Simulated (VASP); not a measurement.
# La8H15 (a cell with a defect) in VASP: notebook

The runs below take La8H15 (a cell with a defect) through single point, with PBE+D3(BJ).

Everything below comes from runs of VASP 6.6.1. Logs are shortened: lines on timing, memory, paths and dates and some standing lists are left out, and cuts for length are marked.

### Step 1. The crystal as given

The cell holds a defect, 23 atoms: a = 8.064 Å, b = 8.064 Å, c = 8.064 Å, α = 60.00°, β = 60.00°, γ = 60.00°.

### Step 2. Single point, PBE+D3(BJ)

The input, INCAR:

```
SYSTEM = La8H15
  ALGO = Fast
  EDIFF = 1E-6
  ENCUT = 520
  GGA = PE
  ISIF = 2
  ISMEAR = -1
  IVDW = 12
  LASPH = .True.
  LCHARG = .False.
  LREAL = Auto
  LWAVE = .False.
  NBANDS = 68
  NELM = 80
  PREC = Accurate
  SIGMA = 0.05
```

The input, KPOINTS:

```
k-points
0
Gamma
  2 2 2
  0 0 0
```

The input, POSCAR:

```
La8H15
1.0
    0.0000000000      5.7024600000      5.7024600000
    5.7024600000      0.0000000000      5.7024600000
    5.7024600000      5.7024600000      0.0000000000
La H
8 15
Direct
   -0.0045068269      0.0116090249     -0.0059097302
    0.0020079054      0.0041824055      0.4998807532
   -0.0049189297      0.5027040961      0.0047961757
   -0.0018588469      0.4890170207      0.5066585298
    0.5058781649     -0.0020079054     -0.0033231272
    0.5001262613      0.0036212442      0.5015642372
    0.5011696706      0.4952424042     -0.0001052177
    0.4950319687      0.5059395419      0.4979429930
    0.0724774922      0.1413600446      0.1432364278
    0.3633957976      0.3665523300      0.3579069384
    0.1574495919      0.0283298787      0.6782599089
    0.1398957643      0.6472908183      0.1240254206
    0.3681218281      0.8850040158      0.3545312023
    0.1287163785      0.6060717655      0.5962514424
    0.3596868720      0.8403040091      0.8961395608
    0.5879567765      0.1611935901      0.1409567099
    0.8757273177      0.3790995465      0.3487091536
    0.6282376378      0.1374494516      0.6688692249
    0.8815756709      0.3873152990      0.8836274169
    0.6063435780      0.6608112990      0.1828596781
    0.8608828471      0.8710012872      0.3838255770
    0.6350329507      0.6010651543      0.6230556637
    0.8853109009      0.8358234867      0.8866436591
```

Potentials or basis: VASP PAW PBE potentials, release 64 (La, H).

On the command line:

```bash
cat potpaw_PBE.64/La/POTCAR potpaw_PBE.64/H/POTCAR > POTCAR
mpirun -np 1 vasp_std > vasp.out
```

OUTCAR:

```text
SYSTEM = La8H15
   EDIFF = 1E-6
   ENCUT = 520
   GGA = PE
   ISIF = 2
   ISMEAR = -1
   IVDW = 12
   LASPH = .True.
   LREAL = Auto
   NELM = 80
   PREC = Accurate
 IVDW          = 12

 ion  position               nearest neighbor table
   1  0.995  0.012  0.994-  11 2.17
   2  0.002  0.004  0.500-
   3  0.995  0.503  0.005-  23 2.19  17 2.27
   4  0.998  0.489  0.507-  14 2.23
   5  0.506  0.998  0.997-  18 2.18
   6  0.500  0.004  0.502-
   7  0.501  0.495  1.000-  16 2.21  15 2.28
   8  0.495  0.506  0.498-  20 2.12
   9  0.072  0.141  0.143-
  10  0.363  0.367  0.358-
  11  0.157  0.028  0.678-   1 2.17
  12  0.140  0.647  0.124-
  13  0.368  0.885  0.355-
  14  0.129  0.606  0.596-   4 2.23
  15  0.360  0.840  0.896-   7 2.28
  16  0.588  0.161  0.141-   7 2.21
  17  0.876  0.379  0.349-   3 2.27
  18  0.628  0.137  0.669-   5 2.18
  19  0.882  0.387  0.884-
  20  0.606  0.661  0.183-   8 2.12
  21  0.861  0.871  0.384-
  22  0.635  0.601  0.623-
  23  0.885  0.836  0.887-   3 2.19

  LATTYP: Found a face centered cubic cell.
 ALAT       =    11.4049200000

  Lattice vectors:

 A1 = (   0.0000000000,   5.7024600000,   5.7024600000)
 A2 = (   5.7024600000,   0.0000000000,   5.7024600000)
 A3 = (   5.7024600000,   5.7024600000,   0.0000000000)

Analysis of symmetry for initial positions (statically):
=====================================================================
 Subroutine PRICEL returns:
 Original cell was already a primitive cell.

 Routine SETGRP: Setting up the symmetry group for a
 face centered cubic supercell.

 Subroutine GETGRP returns: Found  1 space group operations
 (whereof  1 operations were pure point group operations)
 out of a pool of 48 trial point group operations.

The static configuration has the point symmetry C_1 .

Analysis of symmetry for dynamics (positions and initial velocities):
=====================================================================
 Subroutine PRICEL returns:
 Original cell was already a primitive cell.

 Routine SETGRP: Setting up the symmetry group for a
 face centered cubic supercell.

 Subroutine GETGRP returns: Found  1 space group operations
 (whereof  1 operations were pure point group operations)
 out of a pool of 48 trial point group operations.

The dynamic configuration has the point symmetry C_1 .

 Subroutine INISYM returns: Found  1 space group operations
 (whereof  1 operations are pure point group operations),
 and found     1 'primitive' translations

----------------------------------------------------------------------------------------

                                     Primitive cell

  volume of cell :     370.8658

  direct lattice vectors                    reciprocal lattice vectors
     0.000000000  5.702460000  5.702460000    -0.087681457  0.087681457  0.087681457
     5.702460000  0.000000000  5.702460000     0.087681457 -0.087681457  0.087681457
     5.702460000  5.702460000  0.000000000     0.087681457  0.087681457 -0.087681457

  length of vectors
     8.064496271  8.064496271  8.064496271     0.151868738  0.151868738  0.151868738

  position of ions in fractional coordinates (direct lattice)
     0.995493173  0.011609025  0.994090270
     0.002007905  0.004182406  0.499880753
     0.995081070  0.502704096  0.004796176
     0.998141153  0.489017021  0.506658530
     0.505878165  0.997992095  0.996676873
     0.500126261  0.003621244  0.501564237
[... 15 lines left out ...]
     0.635032951  0.601065154  0.623055664
     0.885310901  0.835823487  0.886643659

  ion indices of the primitive-cell ions
   primitive index   ion index
                 1           1
                 2           2
                 3           3
                 4           4
                 5           5
                 6           6
[... 15 lines left out ...]
                22          22
                23          23

----------------------------------------------------------------------------------------

 KPOINTS: k-points

Automatic generation of k-mesh.
 Grid dimensions read from file:
 generate k-points for:    2    2    2

 Generating k-lattice:

  Cartesian coordinates                     Fractional coordinates (reciprocal lattice)
    -0.043840728  0.043840728  0.043840728     0.500000000  0.000000000  0.000000000
     0.043840728 -0.043840728  0.043840728     0.000000000  0.500000000  0.000000000
     0.043840728  0.043840728 -0.043840728     0.000000000  0.000000000  0.500000000

  Length of vectors
     0.075934369  0.075934369  0.075934369

  Shift w.r.t. Gamma in fractional coordinates (k-lattice)
     0.000000000  0.000000000  0.000000000

 Subroutine IBZKPT returns following result:
 ===========================================

 Found      8 irreducible k-points:

 Following reciprocal coordinates:
            Coordinates               Weight
  0.000000  0.000000  0.000000      1.000000
  0.500000  0.000000  0.000000      1.000000
  0.000000  0.500000  0.000000      1.000000
  0.000000  0.000000  0.500000      1.000000
  0.500000  0.500000  0.500000      1.000000
  0.500000  0.500000  0.000000      1.000000
  0.000000  0.500000  0.500000      1.000000
  0.500000  0.000000  0.500000      1.000000
   k-points           NKPTS =      8   k-points in BZ     NKDIM =      8   number of bands    NBANDS=     68
   number of dos      NEDOS =    301   number of ions     NIONS =     23
   total plane-waves  NPLWV = 216000
   dimension x,y,z NGX =    60 NGY =   60 NGZ =   60
   dimension x,y,z NGXF=   120 NGYF=  120 NGZF=  120
   ions per type =               8  15
   NGX,Y,Z   is equivalent  to a cutoff of  12.37, 12.37, 12.37 a.u.
   NGXF,Y,Z  is equivalent  to a cutoff of  24.74, 24.74, 24.74 a.u.
 SYSTEM =  La8H15
   PREC   = accura    normal or accurate (medium, high low for compatibility)
   ISTART =      0    job   : 0-new  1-cont  2-samecut
   ICHARG =      2    charge: 1-file 2-atom 10-const
   ISPIN  =      1    spin polarized calculation?
   LNONCOLLINEAR =      F non collinear calculations
   LSORBIT =      F    spin-orbit coupling
   LASPH  =      T    aspherical Exc in radial PAW
   ENCUT  =  520.0 eV  38.22 Ry    6.18 a.u.  14.99 14.99 14.99*2*pi/ulx,y,z
   NELM   =     80;   NELMIN=  2; NELMDL= -5     # of ELM steps
   EDIFF  = 0.1E-05   stopping-criterion for ELM
   LREAL  =      T    real-space projection
   EDIFFG = 0.1E-04   stopping-criterion for IOM
   NSW    =      0    number of steps for IOM
   IBRION =     -1    ionic relax: 0-MD 1-quasi-New 2-CG
   NFREE  =      0    steps in history (QN), initial steepest desc. (CG)
   ISIF   =      2    stress and relaxation
   ISYM   =      2    0-nonsym 1-usesym 2-fastsym
   POTIM  = 0.5000    time-step for ionic-motion
   TEBEG  =    0.0;   TEEND  =   0.0 temperature during run
   PSTRESS=    0.0 pullay stress
   NELECT =     103.0000    total number of electrons
   NUPDOWN=      -1.0000    fix difference up-down
   EMIN   =  10.00;   EMAX   =-10.00  energy-range for DOS
   EFERMI =   0.00;   METHOD = LEGACY
   ISMEAR =    -1;   SIGMA  =   0.05  broadening in eV -4-tet -1-fermi 0-gaus
   EFERMI_NEDOS =   21; number of points for ismear=-14 and -15
   IALGO  =     68    algorithm
   IMIX   =      4    mixing-type and parameters
     AMIX     =   0.40;   BMIX     =  1.00
     AMIX_MAG =   1.60;   BMIX_MAG =  1.00
  volume/ion in A,a.u.               =      16.12       108.81
  Fermi-wavevector in a.u.,A,eV,Ry     =   1.068108  2.018431 15.522258  1.140854
  Thomas-Fermi vector in A             =   2.203745
   LORBIT       =      0    0 simple, 1 ext, 2 COOP (PROOUT), +10 PAW based schemes
   GGA     = PE    functional components
   LHFCALC =     F    Hartree Fock is set to
   AEXX    =    0.0000 exact exchange contribution
   IVDW    =    12    specifies the selected vdW correction
   LEPSILON=     F    determine dielectric tensor
   LRPA    =     F    only Hartree local field effects (RPA)
 non-spin polarized calculation
 RMM-DIIS sequential band-by-band and
  energy-cutoff  :      520.00
  volume of cell :      370.87
 maximum number of plane-waves:     10002
 NGX is ok and might be reduce to    60
   NGX = 29   NGY = 29   NGZ = 29

 number of electron     102.9999999 magnetization

 Free energy of the ion-electron system (eV)
  ---------------------------------------------------
  ext. energy  EPLUGINS =         0.00000000
  ---------------------------------------------------
  free energy    TOTEN  =      -101.90352565 eV

  energy without entropy =     -101.88172841  energy(sigma->0) =     -101.89262703

 E-fermi :   6.1466     XC(G=0):  -9.2654

 val. band max:        5.9918800765   @ k =   0.0000   0.0000   0.5000
 cond. band min:       6.2618811027   @ k =   0.0000   0.0000   0.5000
 fundamental gap:      0.2700010262
 Fermi energy:         6.1466245340

 k-point     1 :       0.0000    0.0000    0.0000
  band No.  band energies     occupation
      1     -26.7415      2.00000
      2     -26.6738      2.00000
      3     -26.6420      2.00000
      4     -26.6323      2.00000
      5     -26.5752      2.00000
      6     -26.5538      2.00000
[... 55 lines left out ...]
     62       7.5328      0.00000
     63       7.5407      0.00000

 k-point     2 :       0.5000    0.0000    0.0000
  band No.  band energies     occupation
      1     -26.7265      2.00000
      2     -26.6750      2.00000
      3     -26.6456      2.00000
      4     -26.6323      2.00000
      5     -26.5766      2.00000
      6     -26.5565      2.00000
[... 55 lines left out ...]
     62       7.7092      0.00000
     63       7.7593      0.00000

 k-point     3 :       0.0000    0.5000    0.0000
  band No.  band energies     occupation
      1     -26.7292      2.00000
      2     -26.6634      2.00000
      3     -26.6515      2.00000
      4     -26.6339      2.00000
      5     -26.5832      2.00000
      6     -26.5512      2.00000
[... 319 lines left out ...]
     62       7.7175      0.00000
     63       7.7415      0.00000

 k-point     8 :       0.5000    0.0000    0.5000
  band No.  band energies     occupation
      1     -26.7225      2.00000
      2     -26.6750      2.00000
      3     -26.6425      2.00000
      4     -26.6303      2.00000
      5     -26.5866      2.00000
      6     -26.5548      2.00000
[... 55 lines left out ...]
     62       7.7131      0.00000
     63       7.7254      0.00000
 [bands above 63 left out]

------------------------ aborting loop because EDIFF is reached ----------------------------------------

 Edisp (eV)   -4.13047

 E8    (eV) :    -2.0021

  FORCE on cell =-STRESS in cart. coord.  units (eV):
  Direction    XX          YY          ZZ          XY          YZ          ZX
  --------------------------------------------------------------------------------------
  -------------------------------------------------------------------------------------
  Total      -5.59522    -5.31923    -4.44017     0.18496    -3.36548    -1.30126
  in kB     -24.17193   -22.97959   -19.18199     0.79903   -14.53921    -5.62159
  external pressure =      -22.11 kB  Pullay stress =        0.00 kB

 VOLUME and BASIS-vectors are now :
 -----------------------------------------------------------------------------
  energy-cutoff  :      520.00
  volume of cell :      370.87
      direct lattice vectors                 reciprocal lattice vectors
     0.000000000  5.702460000  5.702460000    -0.087681457  0.087681457  0.087681457
     5.702460000  0.000000000  5.702460000     0.087681457 -0.087681457  0.087681457
     5.702460000  5.702460000  0.000000000     0.087681457  0.087681457 -0.087681457

 POSITION                                       TOTAL-FORCE (eV/Angst)
 -----------------------------------------------------------------------------------
      5.73496     11.34552      5.74296         0.365502      0.670396     -0.743033
      2.87440      2.86200      0.03530        -0.077837      0.006923     -0.510758
      2.89400      5.70176      8.54106        -0.181139     -0.044020     -0.211997
      5.67780      8.58106      8.48046        -0.106066     -0.430790      0.158667
     11.37452      8.56826      8.57576         0.443867      0.247202     -0.548040
      2.88080      5.71210      2.87260        -0.084177      0.077965     -0.460110
[... 15 lines left out ...]
      6.98050      7.17420      7.04880         0.292484     -0.154332      0.108158
      9.82230     10.10450      9.81470         0.659274     -0.591298      0.610452
 -----------------------------------------------------------------------------------
    total drift:                                0.000355     -0.002477      0.007260

  FREE ENERGIE OF THE ION-ELECTRON SYSTEM (eV)
  ---------------------------------------------------
  free  energy   TOTEN  =      -106.0339947433 eV

  energy  without entropy=     -106.0121974962  energy(sigma->0) =     -106.02309612
```

Run time: 26 min. Hardware: 1 thread of Intel Xeon 6975P-C (Granite Rapids), shared host; peak memory 0.54 GiB.

What came out:

| Quantity | Value |
| --- | --- |
| Free energy | -106.0340 eV |
| Pressure | -2.2 GPa |
| Largest force | 1.238 eV/Å |
| Band gap on the k mesh | none (metal or under the smearing width) |
| Dispersion energy per atom | -0.180 eV |

Forces in eV/Å, atoms in the order of the input:
```
La   0.366  0.670 -0.743
La  -0.078  0.007 -0.511
La  -0.181 -0.044 -0.212
La  -0.106 -0.431  0.159
La   0.444  0.247 -0.548
La  -0.084  0.078 -0.460
La   0.422 -0.026  0.456
La   0.022  0.391 -0.559
H   -0.309  0.314  0.266
H    0.287  0.368  0.121
H   -0.259 -0.916  0.530
H   -0.126 -0.124 -0.492
H    0.294  0.402 -0.083
H    0.658  0.370  0.433
H    0.405 -0.191  0.780
H   -0.866  0.490 -0.339
H    0.391  0.424 -0.256
H   -0.810 -0.745  0.378
H   -0.269 -0.298 -0.262
H   -1.066 -0.429  0.460
H   -0.084  0.188  0.166
H    0.292 -0.154  0.108
H    0.659 -0.591  0.610
```

Levels at points of the mesh, in eV from the Fermi level:
```tsv
k point	band 47	band 48	band 49	band 50	band 51	band 52	band 53	band 54	band 55	band 56
(0.00, 0.00, 0.00)	-2.21	-1.42	-1.22	-1.19	0.33	1.02	1.05	1.08	1.11	1.13
(0.50, 0.00, 0.00)	-2.84	-0.58	-0.41	-0.33	-0.30	-0.26	-0.19	0.26	1.12	1.23
(0.00, 0.50, 0.00)	-2.79	-0.57	-0.43	-0.40	-0.34	-0.26	-0.18	0.25	1.18	1.24
(0.00, 0.00, 0.50)	-2.92	-0.67	-0.45	-0.39	-0.36	-0.29	-0.15	0.12	1.21	1.24
(0.50, 0.50, 0.50)	-2.83	-0.47	-0.32	-0.30	-0.27	-0.20	-0.16	0.38	1.16	1.18
(0.50, 0.50, 0.00)	-3.21	-0.54	-0.51	-0.30	0.24	0.29	0.31	0.33	0.53	0.66
(0.00, 0.50, 0.50)	-3.24	-0.51	-0.50	-0.27	0.15	0.27	0.31	0.34	0.59	0.66
(0.50, 0.00, 0.50)	-3.13	-0.52	-0.51	-0.28	0.24	0.27	0.31	0.36	0.54	0.60
```

Caveat: the k mesh is coarse (spacing up to 0.48 Å⁻¹), so the values aren't converged. Spin-orbit coupling is left out, which matters for the levels of La.

### Step 3. Single point, PBE+D3(BJ)

The input, INCAR:

```
  PREC = Accurate
  ENCUT = 520
  EDIFF = 1E-6
  ISMEAR = -1
  SIGMA = 0.05
  LREAL = Auto
  LASPH = T
  NELM = 100
  ALGO = Fast
  ISIF = 2
  LWAVE = F
  LCHARG = F
  GGA = PE
  IVDW = 12
  NBANDS = 68
```

The input, KPOINTS:

```
regular mesh
0
Gamma
  2 2 2
```

The input, POSCAR:

```
La8H15
1.0
    0.0000000000      5.7024600000      5.7024600000
    5.7024600000      0.0000000000      5.7024600000
    5.7024600000      5.7024600000      0.0000000000
La H
8 15
Direct
   -0.0075669097      0.0218589872     -0.0127401157
    0.0028145748      0.0004471754      0.5007224952
   -0.0083472747      0.5077282436      0.0035247946
   -0.0044103773      0.4792580746      0.5143131210
    0.5080614331     -0.0033669679     -0.0035774034
    0.4995037230      0.0079439400      0.5047646104
    0.5000385798      0.4948303013      0.0052871918
    0.4881577424      0.5123928971      0.4973818317
    0.1352749515      0.1320132013      0.1179140231
    0.3386433224      0.4028962939      0.3765918568
    0.1584666968      0.0179133216      0.6713681464
    0.1554066140      0.6168565847      0.1810972808
    0.3735054696      0.8841798101      0.3952329346
    0.1050599215      0.6820214434      0.5690000456
    0.3672713180      0.9321152625      0.8660735893
    0.5800303729      0.1119692203      0.1584754650
    0.8629345931      0.3570125875      0.4187578694
    0.6775847617      0.0977297517      0.6119639594
    0.9061001743      0.3603357148      0.8584716070
    0.6989965734      0.6679222651      0.1220350515
    0.8959115890      0.8365863154      0.3688408161
    0.6164532500      0.6062471284      0.6535951151
    0.8847848122      0.8705804162      0.8668101135
```

Potentials or basis: VASP PAW PBE potentials, release 64 (La, H).

On the command line:

```bash
cat potpaw_PBE.64/La/POTCAR potpaw_PBE.64/H/POTCAR > POTCAR
mpirun -np 1 vasp_std > vasp.out
```

It took 20 min on 1 thread of Intel Xeon 6975P-C (Granite Rapids), shared host; peak memory 0.55 GiB.

It converged, with:

```yaml
Free_energy: -105.2218 eV
Pressure: -1.7 GPa
Largest_force: 1.760 eV/Å
Band_gap_on_the_k_mesh: none (metal or under the smearing width)
Dispersion_energy_per_atom: -0.180 eV
```

Forces on the atoms (eV/Å):
```
La  -0.035  1.544 -0.844
La  -0.258 -0.095  0.785
La  -1.214  0.801  0.382
La   0.548 -0.356  0.597
La   0.328  0.082  0.207
La  -0.148  0.416 -0.180
La   0.396  0.167 -0.061
La  -0.352  0.181  0.286
H    0.045 -0.107 -0.157
H   -0.400  0.688  0.218
H    0.059 -0.564  0.587
H   -0.451 -0.940  0.146
H   -0.494 -0.104 -0.017
H   -0.709  1.144 -0.818
H   -0.440 -0.171 -0.644
H   -0.085  0.041  0.844
H   -0.131 -0.631  0.226
H    0.845 -0.826 -0.751
H    0.795 -0.029 -0.056
H    1.114 -0.571 -1.167
H    0.480 -0.321  0.100
H   -0.117 -0.391  0.303
H    0.224  0.043  0.014
```

Stress tensor (GPa, compression positive):
```
-1.10 -0.33 -0.54
-0.33 -1.94  0.04
-0.54  0.04 -2.17
```

Levels at points of the mesh, in eV from the Fermi level:
| k point | band 49 | band 50 | band 51 | band 52 | band 53 | band 54 |
| --- | --- | --- | --- | --- | --- | --- |
| (0.00, 0.00, 0.00) | -1.21 | -1.11 | 0.15 | 0.94 | 0.98 | 1.01 |
| (0.50, 0.00, 0.00) | -0.42 | -0.40 | -0.28 | -0.24 | -0.18 | 0.12 |
| (0.00, 0.50, 0.00) | -0.46 | -0.35 | -0.27 | -0.22 | -0.13 | 0.29 |
| (0.00, 0.00, 0.50) | -0.52 | -0.40 | -0.33 | -0.31 | -0.10 | 0.27 |
| (0.50, 0.50, 0.50) | -0.45 | -0.31 | -0.27 | -0.21 | -0.05 | 0.40 |
| (0.50, 0.50, 0.00) | -0.50 | -0.36 | 0.14 | 0.24 | 0.30 | 0.36 |
| (0.00, 0.50, 0.50) | -0.50 | -0.37 | 0.09 | 0.26 | 0.31 | 0.35 |
| (0.50, 0.00, 0.50) | -0.48 | -0.34 | 0.09 | 0.25 | 0.31 | 0.38 |

Caveat: the k mesh is coarse (spacing up to 0.48 Å⁻¹), so the values aren't converged. Spin-orbit coupling is left out, which matters for the levels of La.
